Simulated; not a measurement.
**Cs2S5 — coordination and 133Cs quadrupole coupling**

Cell: a Materials Project structure (computed, not necessarily an observed phase), atoms as given.

```cif
data_Cs2S5
_symmetry_space_group_name_H-M 'P2_12_12_1'
_symmetry_Int_Tables_number 19
_cell_length_a 6.8818
_cell_length_b 7.2703
_cell_length_c 18.5718
_cell_angle_alpha 90.000
_cell_angle_beta 90.000
_cell_angle_gamma 90.000
loop_
_atom_site_label
_atom_site_type_symbol
_atom_site_symmetry_multiplicity
_atom_site_Wyckoff_symbol
_atom_site_fract_x
_atom_site_fract_y
_atom_site_fract_z
Cs1 Cs 4 a 0.1132 0.5777 0.0174
Cs5 Cs 4 a 0.5754 0.7567 0.3366
S9 S 4 a 0.0895 0.0755 0.0273
S13 S 4 a 0.4658 0.7636 0.1540
S17 S 4 a 0.9308 0.1202 0.1183
S21 S 4 a 0.9334 0.8961 0.1878
S25 S 4 a 0.7512 0.6899 0.1490
```

One atom of each set is listed.

Method: Kohn–Sham DFT, r2SCAN, plane waves and PAW, scalar-relativistic, 500 eV cutoff, Γ-centred 5×4×2 k-points, Fermi–Dirac smearing 0.05 eV.

Q(133Cs) = -3.430 mb.

Question: Order the Cs environments from the weakest to the strongest quadrupole coupling.
A. Cs5: 10 S at 3.47–3.91 Å; also 2 Cs at 4.17–4.34 Å, 2 S at 4.30–4.40 Å
B. Cs1: 13 S at 3.53–4.54 Å; also 4 Cs at 4.17–4.34 Å, 1 S at 5.09 Å

Answer: B (0.290 MHz, η = 0.77), A (0.364 MHz, η = 0.96).

Like point charges on the first shell alone (each adding as 1/d³) would put Cs1 above Cs5: the covalent part of each bond and the atoms beyond the first shell count as well.

Without spin–orbit coupling (the program notes it for Cs) the gradients can shift by some per cent, and by up to a factor of two, as the program warns.

Run time: the run behind this (28 atoms in its input) took 12 min of wall time on 2 threads of Intel Xeon at 2.5 GHz (Skylake/Cascade Lake), with a peak memory of 4 GiB. The command was `dft run input.yaml --threads 2 --pin off --max-ram 5120MiB --backend cpu --events-out ev --progress --plain --runs-dir out`. The host was shared, so the time is rough. The program was a development build.
